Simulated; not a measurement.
# TiRh: a listed cell, distorted in several ways

How do energy, forces, pressure and gap of TiRh change under further strains and shifts, swapped elements, other functionals? Each case is one self-consistent run.

Method: DFT PBE, scalar-relativistic, plane waves, PAW.

### 1 The structure to begin with

Symmetry: Pm-3m, No. 221, cubic system. The conventional cell has a = 3.115 Å, b = 3.115 Å, c = 3.115 Å, α = 90.00°, β = 90.00°, γ = 90.00°. Around Ti (site symmetry m-3m) lie 8 Rh at 2.70 Å. Around Rh (site symmetry m-3m) lie 8 Ti at 2.70 Å.

Coordinates:

```cif
data_structure
_symmetry_space_group_name_H-M 'Pm-3m'
_symmetry_Int_Tables_number 221
_cell_length_a 3.1152
_cell_length_b 3.1152
_cell_length_c 3.1152
_cell_angle_alpha 90.000
_cell_angle_beta 90.000
_cell_angle_gamma 90.000
_cell_volume 30.23
loop_
_atom_site_label
_atom_site_type_symbol
_atom_site_symmetry_multiplicity
_atom_site_Wyckoff_symbol
_atom_site_fract_x
_atom_site_fract_y
_atom_site_fract_z
_atom_site_occupancy
Ti1 Ti 1 b 0.50000 0.50000 0.50000 1
Rh1 Rh 1 a 0.00000 0.00000 0.00000 1
```

The structure comes from the Materials Project (structure only).

### 2 A change within a subgroup

The change: strain xx, yy, zz, yz, xz, xy = -0.6, +2.4, -0.6, +0.0, +0.0, +0.0 %; atoms moved by 0.10 Å root mean square, at most 0.10 Å.

The input, input.yaml:

```yaml
crystal:
  lattice:
    - [3.0954827713, 0.0, 0.0]
    - [0.0, 3.1889388313, 0.0]
    - [0.0, 0.0, 3.0954827713]
  atoms:
    - { symbol: Ti, position: [0.5, 0.4678993529, 0.5] }
    - { symbol: Rh, position: [0.0, 0.0321006471, 0.0] }
basis:
  ecutwfc: 420
kpoints:
  mp_grid: { grid: [12, 12, 12] }
hamiltonian:
  xc: pbe
scf:
  occupations: { method: gaussian, width: 0.1 }
output:
  forces: true
  stress: true
  eigenvalues: true
```

Run with:

```console
$ dft run input.yaml --threads 1 --pin off --max-ram 1331MiB --backend cpu --events-out ev --progress --plain --runs-dir out
```

What it wrote, cut to the lines that bear on the results:

```text
Warning: RAYON_NUM_THREADS=1 ignored (pool sized by the plan → 1); use --threads N
[...]
Pseudopotentials: kind: paw
Pseudopotential: Ti, paw, valence charge 12, recommended cutoff 420 eV (normal), Ti.paw
Pseudopotential: Rh, paw, valence charge 17, recommended cutoff 420 eV (normal), Rh.paw
Functional definition: PBE
[...]
Crystal: 2 atoms, lattice volume = 30.556 Å³
Basis set: ecut = 420 eV, 603 PW (Γ), exchange–correlation on 48×48×48 points (8 copies of the dense FFT grid, shifted against one another)
Bands: 19, of which v1, the nominal top of the filled ones, is band 15 counted from 1 (14 counted from 0)
Symmetry: 8 space group operations
Space group: P4mm (ITA 99), of the structure as read, at distance tolerance 3.1e-5 Å
k-points: 196 of 1728 (time reversal used)
[...]
SCF iter   1: F=—  HF=-8903.923445 eV  |F-HF|=—  |Δ(HF+E_count)|=         —  Δρ=3.37e-3  dr2=3.30e-3  ethr=1.77e-3  ⟨swp⟩=4.2  Hψ=14453  notcnv=0
[...]
SCF iter   7: F=-8903.923935 eV  HF=-8903.923935 eV  |F-HF|=5.27e-9  |Δ(HF+E_count)|=   4.09e-8  Δρ=4.49e-6  dr2=6.53e-9  ethr=3.45e-10  ⟨swp⟩=4.1  Hψ=11648  notcnv=0
[...]
SCF converged after 7 iterations
Free energy (F): -8903.923935 eV
[...]
E sigma→0 (E₀):  -8903.916403 eV
Entropy (-TS):   -0.015064 eV (-7.532 meV/atom)
Fermi energy:    18.106394 eV
[...]
--- Forces (eV/Å), atoms counted from 1 ---
  atom   1  Ti     0.00000000     0.80662070     0.00000000
  atom   2  Rh    -0.00000000    -0.80670314     0.00000000
[...]
--- Stress (GPa, compression-positive) ---
       -0.457326       0.000000      -0.000000
        0.000000      -1.080768      -0.000000
       -0.000000      -0.000000      -0.457326
  P = ⅓ Tr σ = -0.6651 GPa (-6.651 kbar)
--- Band table (eV; the first three rows and the last of 196) ---
  k-point 0: bands = ["-60.7559", "-39.4379", "-28.6374", "-28.6374", "-28.6056", "-15.6094", "-15.5788", "-15.5788", "10.7037", "12.9599", "13.1040", "15.7910", "15.7915", "15.7915", "18.7443", "18.8392", "20.4104", "20.4104", "20.5702"]
[...]
```

Run time: 7.8 s. Hardware: 1 thread of an x86-64 CPU, shared host; peak memory 0.55 GiB.

### 3 A distortion that keeps the symmetry

Against the listed cell: strain xx, yy, zz, yz, xz, xy = +1.4, +1.4, +1.4, +0.0, +0.0, +0.0 %.

The input, input.yaml:

```yaml
crystal:
  lattice:
    - [3.1580983315, 0.0, 0.0]
    - [0.0, 3.1580983315, 0.0]
    - [0.0, 0.0, 3.1580983315]
  atoms:
    - { symbol: Ti, position: [0.5, 0.5, 0.5] }
    - { symbol: Rh, position: [0.0, 0.0, 0.0] }
basis:
  ecutwfc: 420
kpoints:
  mp_grid: { grid: [14, 14, 14] }
hamiltonian:
  xc: pbe
scf:
  occupations: { method: gaussian, width: 0.1 }
output:
  forces: true
  stress: true
  eigenvalues: true
```

Run with:

```console
$ dft run input.yaml --threads 1 --pin off --max-ram 1331MiB --backend cpu --events-out ev --progress --plain --runs-dir out
```

What it wrote, cut to the lines that bear on the results:

```text
Warning: RAYON_NUM_THREADS=1 ignored (pool sized by the plan → 1); use --threads N
[...]
Pseudopotentials: kind: paw
Pseudopotential: Ti, paw, valence charge 12, recommended cutoff 420 eV (normal), Ti.paw
Pseudopotential: Rh, paw, valence charge 17, recommended cutoff 420 eV (normal), Rh.paw
Functional definition: PBE
[...]
Crystal: 2 atoms, lattice volume = 31.498 Å³
Basis set: ecut = 420 eV, 619 PW (Γ), exchange–correlation on 48×48×48 points (8 copies of the dense FFT grid, shifted against one another)
Bands: 19, of which v1, the nominal top of the filled ones, is band 15 counted from 1 (14 counted from 0)
Symmetry: 48 space group operations
Space group: Pm-3m (ITA 221), of the structure as read, at distance tolerance 3.2e-5 Å
k-points: 120 of 2744
[...]
SCF iter   1: F=—  HF=-8903.968425 eV  |F-HF|=—  |Δ(HF+E_count)|=         —  Δρ=2.89e-3  dr2=4.26e-4  ethr=1.77e-3  ⟨swp⟩=4.2  Hψ=8824  notcnv=0
[...]
SCF iter   6: F=-8903.969114 eV  HF=-8903.969114 eV  |F-HF|=1.58e-9  |Δ(HF+E_count)|=   2.88e-8  Δρ=2.79e-6  dr2=1.91e-9  ethr=2.97e-10  ⟨swp⟩=2.3  Hψ=7531  notcnv=0
[...]
SCF converged after 6 iterations
Free energy (F): -8903.969114 eV
[...]
E sigma→0 (E₀):  -8903.961368 eV
Entropy (-TS):   -0.015490 eV (-7.745 meV/atom)
Fermi energy:    17.461454 eV
[...]
--- Forces (eV/Å), atoms counted from 1 ---
  atom   1  Ti     0.00000000    -0.00000000     0.00000000
  atom   2  Rh    -0.00000000     0.00000000    -0.00000000
[...]
--- Stress (GPa, compression-positive) ---
       -7.853458       0.000000       0.000000
        0.000000      -7.853458       0.000000
        0.000000       0.000000      -7.853458
  P = ⅓ Tr σ = -7.8535 GPa (-78.535 kbar)
--- Band table (eV; the first three rows and the last of 120) ---
  k-point 0: bands = ["-61.3200", "-40.2057", "-29.1859", "-29.1859", "-29.1859", "-16.3520", "-16.3520", "-16.3520", "10.1669", "12.6048", "12.6048", "15.2301", "15.2301", "15.2301", "18.1710", "18.1710", "19.7112", "19.7112", "19.7112"]
[...]
```

Run time: 2.7 s. Hardware: 1 thread of an x86-64 CPU, shared host; peak memory 0.48 GiB.

### 4 Changing settings: chi_scale 0.1

input.yaml, as its differences from that of step 3:

```diff
@@ -16,5 +16,6 @@
   occupations: { method: gaussian, width: 0.1 }
+  initial_density: { chi_scale: 0.1 }
 output:
   forces: true
+  eigenvalues: true
   stress: true
-  eigenvalues: true
```

Run with:

```console
$ dft run input.yaml --threads 1 --pin off --max-ram 1331MiB --backend cpu --events-out ev --progress --plain --runs-dir out
```

What it wrote, cut to the lines that bear on the results:

```text
Warning: RAYON_NUM_THREADS=1 ignored (pool sized by the plan → 1); use --threads N
[...]
Pseudopotentials: kind: paw
Pseudopotential: Ti, paw, valence charge 12, recommended cutoff 420 eV (normal), Ti.paw
Pseudopotential: Rh, paw, valence charge 17, recommended cutoff 420 eV (normal), Rh.paw
Functional definition: PBE
[...]
Crystal: 2 atoms, lattice volume = 31.498 Å³
Basis set: ecut = 420 eV, 619 PW (Γ), exchange–correlation on 48×48×48 points (8 copies of the dense FFT grid, shifted against one another)
Bands: 19, of which v1, the nominal top of the filled ones, is band 15 counted from 1 (14 counted from 0)
Symmetry: 48 space group operations
Space group: Pm-3m (ITA 221), of the structure as read, at distance tolerance 3.2e-5 Å
k-points: 120 of 2744
[...]
SCF iter   1: F=—  HF=-8909.447627 eV  |F-HF|=—  |Δ(HF+E_count)|=         —  Δρ=3.77e-1  dr2=7.47e1  ethr=3.10e-3  ⟨swp⟩=4.2  Hψ=8633  notcnv=0
[...]
SCF iter  10: F=-8903.969114 eV  HF=-8903.969114 eV  |F-HF|=4.37e-11  |Δ(HF+E_count)|=  5.46e-10  Δρ=3.75e-7  dr2=5.23e-11  ethr=1.51e-11  ⟨swp⟩=1.8  Hψ=6994  notcnv=0
[...]
SCF converged after 10 iterations
Free energy (F): -8903.969114 eV
[...]
E sigma→0 (E₀):  -8903.961368 eV
Entropy (-TS):   -0.015490 eV (-7.745 meV/atom)
Fermi energy:    17.461449 eV
[...]
--- Forces (eV/Å), atoms counted from 1 ---
  atom   1  Ti     0.00000000    -0.00000000     0.00000000
  atom   2  Rh    -0.00000000    -0.00000000    -0.00000000
[...]
--- Stress (GPa, compression-positive) ---
       -7.853424       0.000000       0.000000
        0.000000      -7.853424       0.000000
        0.000000       0.000000      -7.853424
  P = ⅓ Tr σ = -7.8534 GPa (-78.534 kbar)
--- Band table (eV; the first three rows and the last of 120) ---
  k-point 0: bands = ["-61.3200", "-40.2056", "-29.1860", "-29.1860", "-29.1860", "-16.3520", "-16.3520", "-16.3520", "10.1669", "12.6048", "12.6048", "15.2301", "15.2301", "15.2301", "18.1710", "18.1710", "19.7112", "19.7112", "19.7112"]
[...]
```

Wall time 5 s (1 thread of an x86-64 CPU, shared host); peak memory 0.46 GiB.

| run | ending | energy change | pressure (GPa) | gap (eV) | force (eV/Å) | cycles | time |
| --- | --- | --- | --- | --- | --- | --- | --- |
| step 3 | converged | 0 | -7.9 | 0.00 | 0.00 | 6 | 2.7 s |
| variant | converged | 0.0 meV/atom | -7.9 | 0.00 | 0.00 | 10 | 5 s |

The changed start doesn't alter the result here (within 0.5 meV/atom). Cost: 10 SCF cycles against 6, 5 s against 2.7 s.

### 5 Another functional, on a distorted cell: r2SCAN

Against the listed cell: strain xx, yy, zz, yz, xz, xy = +1.4, +1.4, +1.4, +0.0, +0.0, +0.0 %.

The input, input.yaml:

```yaml
crystal:
  lattice:
    - [3.160310125, 0.0, 0.0]
    - [0.0, 3.160310125, 0.0]
    - [0.0, 0.0, 3.160310125]
  atoms:
    - { symbol: Ti, position: [0.5, 0.5, 0.5] }
    - { symbol: Rh, position: [0.0, 0.0, 0.0] }
basis:
  ecutwfc: 500
kpoints:
  mp_grid: { grid: [14, 14, 14] }
hamiltonian:
  xc: r2scan
scf:
  occupations: { method: gaussian, width: 0.1 }
output:
  forces: true
  stress: true
  eigenvalues: true
```

Run with:

```console
$ dft run input.yaml --threads 1 --pin off --max-ram 1331MiB --backend cpu --events-out ev --progress --plain --runs-dir out
```

What it wrote, cut to the lines that bear on the results:

```text
Warning: RAYON_NUM_THREADS=1 ignored (pool sized by the plan → 1); use --threads N
[...]
Pseudopotentials: kind: paw
Pseudopotential: Ti, paw, valence charge 12, recommended cutoff 500 eV (meta_gga), Ti.paw
Pseudopotential: Rh, paw, valence charge 17, recommended cutoff 500 eV (meta_gga), Rh.paw
Functional definition: r2SCAN
[...]
Crystal: 2 atoms, lattice volume = 31.564 Å³
Basis set: ecut = 500 eV, 799 PW (Γ), exchange–correlation on 96×96×96 points (64 copies of the dense FFT grid, shifted against one another)
Bands: 19, of which v1, the nominal top of the filled ones, is band 15 counted from 1 (14 counted from 0)
Symmetry: 48 space group operations
Space group: Pm-3m (ITA 221), of the structure as read, at distance tolerance 3.2e-5 Å
k-points: 120 of 2744
[...]
SCF iter   1: F=—  HF=-8921.156085 eV  |F-HF|=—  |Δ(HF+E_count)|=         —  Δρ=3.10e-2  dr2=5.11e-1  dr2_τ=2.66e-2  ethr=1.77e-3  ⟨swp⟩=4.2  Hψ=8891  notcnv=0
[...]
SCF iter   8: F=-8921.121771 eV  HF=-8921.121771 eV  |F-HF|=1.43e-9  |Δ(HF+E_count)|=   8.36e-8  Δρ=4.38e-6  dr2=3.31e-9  dr2_τ=1.73e-9  ethr=3.45e-10  ⟨swp⟩=3.7  Hψ=8752  notcnv=0
[...]
SCF converged after 8 iterations
Free energy (F): -8921.121771 eV
[...]
E sigma→0 (E₀):  -8921.114237 eV
Entropy (-TS):   -0.015067 eV (-7.534 meV/atom)
Fermi energy:    17.409183 eV
[...]
--- Forces (eV/Å), atoms counted from 1 ---
  atom   1  Ti     0.00000000    -0.00000000     0.00000000
  atom   2  Rh    -0.00000000     0.00000000     0.00000000
[...]
--- Stress (GPa, compression-positive) ---
      -11.765513       0.000000       0.000000
        0.000000     -11.765513       0.000000
        0.000000       0.000000     -11.765513
  P = ⅓ Tr σ = -11.7655 GPa (-117.655 kbar)
--- Band table (eV; the first three rows and the last of 120) ---
  k-point 0: bands = ["-63.7022", "-42.8006", "-30.7602", "-30.7602", "-30.7602", "-17.8714", "-17.8714", "-17.8714", "9.6660", "12.3016", "12.3016", "15.0259", "15.0259", "15.0259", "18.1869", "18.1869", "19.7138", "19.7138", "19.7138"]
[...]
```

Wall time 6.7 s (1 thread of an x86-64 CPU, shared host); peak memory 0.55 GiB.

### 6 Variant: mp_grid.grid [9, 9, 9]

input.yaml, as its differences from that of step 5:

```diff
@@ -11,3 +11,3 @@
 kpoints:
-  mp_grid: { grid: [14, 14, 14] }
+  mp_grid: { grid: [9, 9, 9] }
 hamiltonian:
@@ -18,3 +18,3 @@
   forces: true
+  eigenvalues: true
   stress: true
-  eigenvalues: true
```

Run with:

```console
$ dft run input.yaml --threads 1 --pin off --max-ram 1331MiB --backend cpu --events-out ev --progress --plain --runs-dir out
```

What it wrote, cut to the lines that bear on the results:

```text
Warning: RAYON_NUM_THREADS=1 ignored (pool sized by the plan → 1); use --threads N
[...]
Pseudopotentials: kind: paw
Pseudopotential: Ti, paw, valence charge 12, recommended cutoff 500 eV (meta_gga), Ti.paw
Pseudopotential: Rh, paw, valence charge 17, recommended cutoff 500 eV (meta_gga), Rh.paw
Functional definition: r2SCAN
[...]
Crystal: 2 atoms, lattice volume = 31.564 Å³
Basis set: ecut = 500 eV, 799 PW (Γ), exchange–correlation on 96×96×96 points (64 copies of the dense FFT grid, shifted against one another)
Bands: 19, of which v1, the nominal top of the filled ones, is band 15 counted from 1 (14 counted from 0)
Symmetry: 48 space group operations
Space group: Pm-3m (ITA 221), of the structure as read, at distance tolerance 3.2e-5 Å
k-points: 35 of 729
[...]
SCF iter   1: F=—  HF=-8921.146953 eV  |F-HF|=—  |Δ(HF+E_count)|=         —  Δρ=3.00e-2  dr2=4.76e-1  dr2_τ=2.56e-2  ethr=1.77e-3  ⟨swp⟩=4.1  Hψ=2584  notcnv=0
[...]
SCF iter   8: F=-8921.115505 eV  HF=-8921.115505 eV  |F-HF|=4.17e-9  |Δ(HF+E_count)|=   6.30e-9  Δρ=4.83e-6  dr2=5.79e-9  dr2_τ=1.17e-9  ethr=3.45e-10  ⟨swp⟩=5.9  Hψ=2567  notcnv=0
[...]
SCF converged after 8 iterations
Free energy (F): -8921.115505 eV
[...]
E sigma→0 (E₀):  -8921.105645 eV
Entropy (-TS):   -0.019719 eV (-9.860 meV/atom)
Fermi energy:    17.405705 eV
[...]
--- Forces (eV/Å), atoms counted from 1 ---
  atom   1  Ti     0.00000000     0.00000000     0.00000000
  atom   2  Rh    -0.00000000    -0.00000000    -0.00000000
[...]
--- Stress (GPa, compression-positive) ---
      -11.673993      -0.000000       0.000000
       -0.000000     -11.673993       0.000000
        0.000000       0.000000     -11.673993
  P = ⅓ Tr σ = -11.6740 GPa (-116.740 kbar)
--- Band table (eV; the first three rows and the last of 35) ---
  k-point 0: bands = ["-63.7054", "-42.7910", "-30.7633", "-30.7633", "-30.7633", "-17.8625", "-17.8625", "-17.8625", "9.6660", "12.3019", "12.3019", "15.0242", "15.0242", "15.0242", "18.1944", "18.1944", "19.7175", "19.7175", "19.7175"]
[...]
```

Wall time 3 s (1 thread of an x86-64 CPU, shared host); peak memory 0.5 GiB.

| run | ending | energy change | pressure (GPa) | gap (eV) | force (eV/Å) | cycles | time |
| --- | --- | --- | --- | --- | --- | --- | --- |
| step 5 | converged | 0 | -11.8 | 0.00 | 0.00 | 8 | 6.7 s |
| variant | converged | +3.1 meV/atom | -11.7 | 0.00 | 0.00 | 8 | 3 s |

Changing the k-point mesh moves the energy by +3.1 meV/atom. Sampling errors of the energy have no fixed sign. Cost: 3 s against 6.7 s. These settings are too coarse to quote as the system's properties.

### 7 Substitution of an element, cell strained: Ti → Mn, first probe

What differs from the listed cell: Mn takes all sites of Ti, and lengths are scaled by 0.958 as a first guess of the size; strain xx, yy, zz, yz, xz, xy = +2.1, +2.1, +2.1, +0.0, +0.0, +0.0 %.

The input, input.yaml:

```yaml
crystal:
  lattice:
    - [3.0479795305, 0.0, 0.0]
    - [0.0, 3.0479795305, 0.0]
    - [0.0, 0.0, 3.0479795305]
  atoms:
    - { symbol: Mn, position: [0.5, 0.5, 0.5], spin: 4.0 }
    - { symbol: Rh, position: [0.0, 0.0, 0.0] }
basis:
  ecutwfc: 420
kpoints:
  mp_grid: { grid: [6, 6, 6] }
hamiltonian:
  xc: pbe
scf:
  occupations: { method: gaussian, width: 0.1 }
  lower_state_search: "off"
output:
  forces: true
  stress: true
  eigenvalues: true
  populations: true
magnetization:
  spin_polarized: true
```

Run with:

```console
$ dft run input.yaml --threads 1 --pin off --max-ram 1331MiB --backend cpu --events-out ev --progress --plain --runs-dir out
```

What it wrote, cut to the lines that bear on the results:

```text
[...]
SCF converged after 13 iterations
an eigenvalue changed by more than its tolerance at an iteration that met the thresholds in force, so the SCF went on 1 time: the last check found none over its tolerance
Magnetization: 4.1568 μB (18.0784 up, 13.9216 down)
Absolute magnetization: 4.2371 μB (∫|ρ↑−ρ↓|, with the PAW one-centre terms)
Spin contamination: 0.1236 ħ² per cell (⟨S²⟩ above its minimum at these occupations)
Per-site moments (μB) at R_I (Å): [(3.4781275255651036, 1.0888464277465362), (0.6045046097284632, 1.0888464277465362)]
Free energy (F): -10302.047753 eV
[...]
E sigma→0 (E₀):  -10302.045437 eV
Entropy (-TS):   -0.004634 eV (-2.317 meV/atom)
Fermi energy:    18.286321 eV
[...]
--- Forces (eV/Å), atoms counted from 1 ---
  atom   1  Mn     0.00000000     0.00000000     0.00000000
  atom   2  Rh    -0.00000000     0.00000000     0.00000000
[...]
--- Stress (GPa, compression-positive) ---
       -2.611972       0.000000       0.000000
        0.000000      -2.611972       0.000000
        0.000000       0.000000      -2.611972
  P = ⅓ Tr σ = -2.6120 GPa (-26.120 kbar)
--- Band table (eV; the first three rows and the last of 40) ---
  k-point 0 ↑: bands = ["-62.6008", "-60.2355", "-31.3195", "-31.3195", "-31.3195", "-28.0839", "-28.0839", "-28.0839", "10.4494", "13.0455", "13.0455", "15.6466", "15.6466", "15.6466", "17.1486", "17.1486", "18.5238", "18.5238", "18.5238", "26.7946", "26.7946", "26.7946"]
[...]
--- Löwdin populations: 2 sites ---
  site symbol       q [e]    m [muB]
     0     Mn     14.4858     3.6309
     1     Rh     17.2340     0.5697
  spilling = 0.008756 (of n_electrons = 32.000000)
```

Run time: 2.8 s. Hardware: 1 thread of an x86-64 CPU, shared host; peak memory 0.42 GiB.

Per atom:

| atom | moment in the atom's sphere (μB) | Löwdin electrons |
| --- | --- | --- |
| Mn1 | 3.48 | 14.49 |
| Rh2 | 0.60 | 17.23 |

The Löwdin counts miss 0.28 of the 32 electrons, which the atomic orbitals do not span, so they are no charges.

### 8 One element swapped, cell strained: Ti → Mn

The input, input.yaml:

```yaml
crystal:
  lattice:
    - [3.0479795305, 0.0, 0.0]
    - [0.0, 3.0479795305, 0.0]
    - [0.0, 0.0, 3.0479795305]
  atoms:
    - { symbol: Mn, position: [0.5, 0.5, 0.5], spin: 3.83 }
    - { symbol: Rh, position: [0.0, 0.0, 0.0], spin: 0.66 }
basis:
  ecutwfc: 420
kpoints:
  mp_grid: { grid: [14, 14, 14] }
hamiltonian:
  xc: pbe
scf:
  occupations: { method: gaussian, width: 0.1 }
output:
  forces: true
  stress: true
  eigenvalues: true
  populations: true
magnetization:
  spin_polarized: true
```

Run with:

```console
$ dft run input.yaml --threads 1 --pin off --max-ram 1331MiB --backend cpu --events-out ev --progress --plain --runs-dir out
```

What it wrote, cut to the lines that bear on the results:

```text
Warning: RAYON_NUM_THREADS=1 ignored (pool sized by the plan → 1); use --threads N
[...]
Pseudopotentials: kind: paw
Pseudopotential: Mn, paw, valence charge 15, recommended cutoff 420 eV (normal), Mn.paw
Pseudopotential: Rh, paw, valence charge 17, recommended cutoff 420 eV (normal), Rh.paw
Functional definition: PBE
[...]
Crystal: 2 atoms, lattice volume = 28.316 Å³
Basis set: ecut = 420 eV, 515 PW (Γ), exchange–correlation on 48×48×48 points (8 copies of the dense FFT grid, shifted against one another)
Bands: 23, of which v1, the nominal top of the filled ones, is band 16 counted from 1 (15 counted from 0)
Symmetry: 48 space group operations
Space group: Pm-3m (ITA 221), of the structure as read, at distance tolerance 3.0e-5 Å
Magnetic group: BNS 221.92 (UNI 1594), of the structure as read, at distance tolerance 3.0e-5 Å
k-points: 120 of 2744
[...]
Starting moments: Σ|m| = 4.49 μB on 2 of 2 sites
[...]
Absolute magnetization: 4.1726 μB (∫|ρ↑−ρ↓|, with the PAW one-centre terms)
Spin contamination: 0.1203 ħ² per cell (⟨S²⟩ above its minimum at these occupations)
Per-site moments (μB) at R_I (Å): [(3.485435185685256, 1.0888464277465362), (0.5276327283455314, 1.0888464277465362)]
Free energy (F): -10302.049114 eV
[...]
E sigma→0 (E₀):  -10302.045299 eV
Entropy (-TS):   -0.007631 eV (-3.815 meV/atom)
Fermi energy:    18.223439 eV
[...]
--- Forces (eV/Å), atoms counted from 1 ---
  atom   1  Mn     0.00000000     0.00000000     0.00000000
  atom   2  Rh    -0.00000000     0.00000000     0.00000000
[...]
--- Stress (GPa, compression-positive) ---
       -2.707111       0.000000       0.000000
        0.000000      -2.707111       0.000000
        0.000000       0.000000      -2.707111
  P = ⅓ Tr σ = -2.7071 GPa (-27.071 kbar)
--- Band table (eV; the first three rows and the last of 240) ---
[... band rows left out ...]
[...]
--- Löwdin populations: 2 sites ---
  site symbol       q [e]    m [muB]
     0     Mn     14.4710     3.6528
     1     Rh     17.2371     0.4861
  spilling = 0.009121 (of n_electrons = 32.000000)
```

Run time: 15 s. Hardware: 1 thread of an x86-64 CPU, shared host; peak memory 0.54 GiB.

Per atom:

```csv
atom,moment in the atom's sphere (μB),Löwdin electrons
Mn1,3.49,14.47
Rh2,0.53,17.24
```

The Löwdin counts miss 0.29 of the 32 electrons, which the atomic orbitals do not span, so they are no charges.

### 9 All points side by side

| step | case | energy (meV/atom) | pressure (GPa) | largest force (eV/Å) | gap on the mesh (eV) |
| --- | --- | --- | --- | --- | --- |
| 2 | a change within a subgroup | +0.0 | -0.7 | 0.81 | 0.00 |
| 3 | a distortion that keeps the symmetry | -22.5* | -7.9 | 0.00 | 0.00 |
| 5 | another functional, on a distorted cell: r2SCAN | n/a | -11.8 | 0.00 | 0.00 |
| 8 | one element swapped, cell strained: Ti → Mn | n/a | -2.7 | 0.00 | 0.00 |

Energies are counted from step 2, with the smearing taken to zero; a star marks another k mesh, which can shift energies by itself, so starred rows don't rank against the others. Other atoms or functionals have another zero of energy (n/a). A gap of 0.00 means none on the mesh at this level.

What this shows: Among the distorted cells of the listed formula and level the largest force, 0.81 eV/Å, comes in step 2, shared by 2 atoms. The distorted cells of the listed formula and level show no gap on the mesh.
